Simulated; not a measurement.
A calculation with the program of Cu2S (native input, structure typed inline):

Contents of input.yaml:

```yaml
crystal:
  lattice:
    - [0.0, 2.776478, 2.776478]
    - [2.776478, 0.0, 2.776478]
    - [2.776478, 2.776478, 0.0]
  atoms:
    - { symbol: Cu, position: [0.25, 0.25, 0.25] }
    - { symbol: Cu, position: [0.75, 0.75, 0.75] }
    - { symbol: S, position: [0.0, 0.0, 0.0] }
hamiltonian:
  xc: pbe
  pseudopotentials: { kind: paw }
kpoints:
  mp_grid: { grid: [8, 8, 8] }
  band_path:
    path:
      - [[0.0, 0.0, 0.0], [0.5, 0.0, 0.5], [0.5, 0.25, 0.75], [0.375, 0.375, 0.75], [0.0, 0.0, 0.0], [0.5, 0.5, 0.5], [0.625, 0.25, 0.625], [0.5, 0.25, 0.75], [0.5, 0.5, 0.5], [0.375, 0.375, 0.75]]
      - [[0.625, 0.25, 0.625], [0.5, 0.0, 0.5]]
    npoints: 14
scf:
  occupations: { method: methfessel_paxton, width: 0.1 }
  n_extra_bands: 7
output:
  forces: true
  stress: true
  eigenvalues: true
  fatbands: false
```

Potentials or basis: built-in PAW.

Command:

```bash
$ dft run input.yaml --threads 2 --pin off --max-ram 5120MiB --backend cpu --events-out ev --progress --plain --runs-dir out
```

The cell comes from a database or a generator and needn't be the stable form of this composition.

Q: Write the same calculation in another form: ASE script, structure from a POSCAR.

A: As run:

run.py

```python
import json

import ase.io
import numpy as np

import dft as az

atoms = ase.io.read("POSCAR", format="vasp")

calculation = (
    az.Crystal.from_ase(atoms)
    .calculation()
    .kpoints(8, 8, 8)
    .functional("pbe")
    .pseudopotentials(kind="paw")
    .scf(extra_bands=7)
    .occupations(method="methfessel_paxton", width=0.1)
    .band_structure(path=(((0.0, 0.0, 0.0), (0.5, 0.0, 0.5), (0.5, 0.25, 0.75), (0.375, 0.375, 0.75), (0.0, 0.0,
        0.0), (0.5, 0.5, 0.5), (0.625, 0.25, 0.625), (0.5, 0.25, 0.75), (0.5, 0.5, 0.5), (0.375, 0.375, 0.75)),
        ((0.625, 0.25, 0.625), (0.5, 0.0, 0.5))), intervals=14)
    .forces()
    .stress()
    .band_table(publish=True)
)
outcome = calculation.run(threads=2, events_out="events.jsonl")

report = outcome.report
for line in open("events.jsonl"):
    event = json.loads(line)
    if event["event"] == "scf_iter":
        d = event["data"]
        print(f"SCF {d['iter']:3d}  HF = {d['harris_foulkes_ev']:.6f} eV  dr2 = {d['dr2_ev']:.2e} eV")
    elif event["event"] in ("relax_step", "md_step"):
        d = event["data"]
        print(f"{event['event']} {d['step']:3d}  E = {d['lagrangian_ev']:.6f} eV")
np.set_printoptions(precision=5, suppress=True, linewidth=110)
print("converged:", report["converged"], "after", report["n_iterations"], "iterations")
print(f"free energy {report['free_energy_ev']:.6f} eV, Fermi level {report['fermi_energy_ev']:.4f} eV")
for key in ("band_edges_ev", "magnetization_mub", "site_moments_mub", "site_moments_nc_mub", "forces_ev_ang",
                "stress_gpa"):
    if report.get(key) is not None:
        print(key, np.array(report[key]), sep="\n")
```

Contents of POSCAR:

```
Cu2S
1.0
    0.0000000000      2.7764780000      2.7764780000
    2.7764780000      0.0000000000      2.7764780000
    2.7764780000      2.7764780000      0.0000000000
Cu S
2 1
Direct
    0.2500000000      0.2500000000      0.2500000000
    0.7500000000      0.7500000000      0.7500000000
    0.0000000000      0.0000000000      0.0000000000
```

Potentials or basis: built-in PAW.

Launch:

```console
$ python run.py
```

Both were run:

|  | native input, structure typed inline | ASE script, structure from a POSCAR |
| --- | --- | --- |
| Pressure | 1.3 GPa | 1.3 GPa |
| Band gap on the k mesh | none (metal or under the smearing width) | none (metal or under the smearing width) |

Keys that steer only the numerical path or the files written may differ.

Caveat: the run has no spin polarisation.

Timing: of two timed runs behind this (PBE band structure; inputs of 3 atoms), the shorter took 2.8 s of wall time and the longer 3.6 s, on 2 threads of Arm Neoverse V1. The hosts were shared, and the program was a development build.
